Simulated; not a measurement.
Input of a run:

Contents of input.yaml:

```yaml
crystal:
  lattice:
    - [4.155481, 0.0, 0.0]
    - [0.0, 4.155481, 0.0]
    - [0.0, 0.0, 4.155481]
  atoms:
    - { symbol: Pb, position: [0.0, 0.0, 0.0] }
    - { symbol: Hf, position: [0.5, 0.5, 0.5] }
    - { symbol: O, position: [0.5, 0.5, 0.0] }
    - { symbol: O, position: [0.5, 0.0, 0.5] }
    - { symbol: O, position: [0.0, 0.5, 0.5] }
hamiltonian:
  xc: pbesol
  pseudopotentials: { kind: paw }
  hubbard: { sites: [{ species: Hf, l: d, u_eff: 3.0 }] }
kpoints:
  mp_grid: { grid: [7, 7, 7] }
scf:
  occupations: { method: fermi_dirac, width: 0.05 }
  n_extra_bands: 12
output:
  forces: true
  stress: true
  eigenvalues: true
  dos: { projected: true, de: 0.05, nscf_kmesh: { grid: [11, 11, 11] } }
```

Potentials or basis: built-in PAW.

Run with:

```sh
$ dft run input.yaml --threads 2 --pin off --max-ram 5632MiB --backend cpu --events-out ev --progress --plain --runs-dir out
```

**Question.** What does it give for the pressure?

**Answer.** -2.7 GPa.

**Question.** What does it give for the band gap on the k mesh?

**Answer.** 2.57 eV, indirect (least direct gap 2.71 eV).

States per cell in windows of 0.5 eV (zero at the valence-band top; states under -8 eV left out):
```csv
from (eV),total,O 2p,Hf 5d,Pb 6p,Pb 6s,O 2s,Hf 6s
-8.0,0.00,0.00,0.00,0.00,0.00,0.00,0.00
-7.5,0.11,0.02,0.02,0.00,0.07,0.00,0.00
-7.0,1.73,0.25,0.13,0.02,1.27,0.05,0.01
-6.5,0.16,0.01,0.01,0.00,0.13,0.01,0.00
-6.0,0.00,0.00,0.00,0.00,0.00,0.00,0.00
-5.5,0.00,0.00,0.00,0.00,0.00,0.00,0.00
-5.0,0.00,0.00,0.00,0.00,0.00,0.00,0.00
-4.5,0.43,0.31,0.04,0.02,0.00,0.00,0.05
-4.0,1.64,1.13,0.29,0.10,0.00,0.01,0.09
-3.5,1.68,1.16,0.29,0.15,0.01,0.02,0.03
-3.0,2.31,1.67,0.26,0.25,0.03,0.02,0.02
-2.5,1.91,1.43,0.20,0.16,0.04,0.02,0.01
-2.0,2.20,1.74,0.22,0.07,0.09,0.02,0.00
-1.5,1.66,1.37,0.12,0.05,0.07,0.01,0.00
-1.0,3.64,3.26,0.10,0.08,0.11,0.02,0.00
-0.5,2.29,2.14,0.01,0.02,0.06,0.00,0.00
0.0,0.24,0.24,0.00,0.00,0.00,0.00,0.00
0.5,0.00,0.00,0.00,0.00,0.00,0.00,0.00
1.0,0.00,0.00,0.00,0.00,0.00,0.00,0.00
1.5,0.00,0.00,0.00,0.00,0.00,0.00,0.00
2.0,0.00,0.00,0.00,0.00,0.00,0.00,0.00
2.5,0.08,0.01,0.00,0.06,0.00,0.01,0.00
3.0,0.45,0.05,0.02,0.33,0.01,0.04,0.00
3.5,0.79,0.10,0.03,0.57,0.01,0.05,0.00
4.0,0.58,0.09,0.03,0.42,0.00,0.02,0.00
4.5,1.48,0.26,0.13,1.03,0.00,0.03,0.00
5.0,2.23,0.38,0.60,1.19,0.00,0.02,0.00
5.5,1.21,0.20,0.43,0.55,0.00,0.00,0.00
6.0,0.95,0.10,0.56,0.25,0.00,0.00,0.00
6.5,1.18,0.15,0.84,0.13,0.00,0.00,0.00
7.0,1.69,0.27,1.21,0.13,0.01,0.00,0.00
7.5,0.98,0.20,0.67,0.03,0.01,0.00,0.00
```

Caveat: odd divisions of the mesh miss points on the zone boundary, where band edges often lie, so the gap on the mesh can be too wide; the pressure holds a Pulay correction of +0.6 GPa for the finite cutoff; spin-orbit coupling is left out, which as a rule narrows the gap of such compounds by several tenths of an eV; the PAW data sets come from PBE, with cores solved anew for the run's functional, which leaves a small shift of forces and pressure. A k mesh can miss the band edges.

Cost: the run behind this (5 atoms in its input) needed 7.5 s on 2 threads of Arm Neoverse V2, with a peak memory of 0.45 GiB. The host was shared, so the time is rough. The program was a development build.
